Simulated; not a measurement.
ScCu under compression and expansion

```
Sc Cu
1.0
     3.24087    0.00000    0.00000
     0.00000    3.24087    0.00000
     0.00000    0.00000    3.24087
Sc Cu
1 1
Direct
  0.50000 0.50000 0.50000
  0.00000 0.00000 0.00000
```

The cell is the one relaxed in the Materials Project (mp-1169), not relaxed further here; entries there can be hypothetical.

Levels of theory: DFT, r2SCAN, all-electron LAPW, scalar-relativistic; DFT, r2SCAN, PAW with the program's default frozen-core files, scalar-relativistic.

For LAPW: a Γ-centred 13×13×13 k mesh, Fermi–Dirac smearing of 0.05 eV, basis error target 1 meV/atom, no spin polarisation. PAW takes a cutoff of 500 eV at this cell (files made with PBE, cores remade for this functional). The runs share mesh, smearing and spin set-up. Plane-wave (PAW) pressures include the program's estimate of the Pulay term.

The cell above is scaled evenly, with fractional coordinates and shape held.

```
V/V(cell)  V (Å³/atom)  P, LAPW (GPa)  P, PAW (GPa)  free energy over the lowest listed, PAW (meV/atom)
   0.9600       16.339           3.91          3.87                                                 7.3
   0.9800       16.679           1.70          1.67                                                 1.4
   1.0000       17.020          -0.29         -0.31                                                 0.0
   1.0200       17.360          -2.08         -2.10                                                 2.6
   1.0400       17.701          -3.70         -3.72                                                 8.8
```

(1) What do Birch–Murnaghan fits to the pressures give?

Results:

(1) LAPW: V0 = 16.97 Å³/atom, B0 = 96 GPa, B0′ = 4.1; PAW: V0 = 16.96 Å³/atom, B0 = 96 GPa, B0′ = 4.1.

Cost: 10 timed runs behind this (inputs of 2 atoms) needed 9.9 to 28 s of wall time each (median 21 s), on one thread (processor not recorded). The program was a development build.
